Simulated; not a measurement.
**Li interstitial in LaMg2Ni, calculated**

Level of theory: PBEsol, no spin polarisation, scalar-relativistic; plane waves to 420 eV (PAW set soft_2), k-mesh 3×3×3.

The relaxed host crystal (no gap at this level of theory):

```
La Mg Ni
1.0
     2.07544   -5.02572    0.00000
     2.07544    5.02572    0.00000
     0.00000    0.00000    8.27213
La Mg Ni
2 4 2
Direct
  0.56073 0.43927 0.75000
  0.43927 0.56073 0.25000
  0.84595 0.15405 0.55510
  0.15405 0.84595 0.05510
  0.15405 0.84595 0.44490
  0.84595 0.15405 0.94490
  0.27524 0.72476 0.75000
  0.72476 0.27524 0.25000
```

Supercell of 24 atoms, rows of the matrix [[-1,-2,0],[2,1,0],[0,0,1]] times the cell vectors; Li interstitial at (0.417, 0.583, 0.528) in fractions of the cell above. Atoms are relaxed at the host's cell, from a start shaken by 0.05 Å near the defect.

Distances from the added Li (Å), by shell of the perfect crystal:

| shell | perfect crystal | relaxed, charge 0 |
| --- | --- | --- |
| 2 Mg | 2.21 | 2.48 |
| 1 La | 2.31 | 2.62 |
| 1 Ni | 2.32 | 2.49 |
| 1 La | 2.34 | 2.71 |

| charge | gap of the cell on the mesh (eV) |
| --- | --- |
| 0 | 0.00 |

Formation energy of the neutral defect: 1.47 eV, taking atoms from and to the elements' standard states (no corrections for gases), so it belongs to those chemical potentials alone.

Relaxed cell at charge 0:

```
LaMg2Ni Li_i charge 0
1.0
    -6.2263   -5.0257    0.0000
     6.2263   -5.0257    0.0000
     0.0000    0.0000    8.2721
La Mg Ni Li
6 12 6 1
Direct
  0.5541 0.5648 0.7521
  0.9046 0.2372 0.7785
  0.2320 0.8867 0.7521
  0.4426 0.4386 0.2525
  0.7755 0.1081 0.1942
  0.1058 0.7753 0.2525
  0.8539 0.8170 0.5609
  0.1798 0.5125 0.5511
  0.4840 0.1867 0.5610
  0.1662 0.1505 0.0589
  0.4857 0.8184 0.0579
  0.8177 0.4989 0.0589
  0.1346 0.1526 0.4447
  0.4897 0.8224 0.4439
  0.8199 0.4674 0.4448
  0.8522 0.8399 0.9360
  0.1832 0.5160 0.9582
  0.5072 0.1849 0.9359
  0.2667 0.2865 0.7560
  0.6121 0.9448 0.7587
  0.9536 0.5994 0.7559
  0.7303 0.7325 0.2555
  0.0540 0.3868 0.2440
  0.3999 0.0631 0.2555
  0.7507 0.0837 0.5092
```

Caveats: a metal with Cr, Mn, Fe, Co or Ni was run without spin, and may be magnetic; small supercell, so energies and levels can be off by tenths of an eV; one random start near the defect, so other minima are possible.

Wall time of the runs, where recorded: PBEsol single point (24 atoms), 4.7 s; PBEsol cell relaxation (8 atoms), 23 s; PBEsol relaxation (25 atoms), 83 s. They ran on 8 threads of Intel Xeon 6975P-C (Granite Rapids). Launch command: `dft run input.yaml --threads 8 --pin off --max-ram 14336MiB --backend cpu --events-out ev --progress --plain --runs-dir out`. Each time covers all that its run computed. The machines were shared, so the times are rough. The program was a development build.
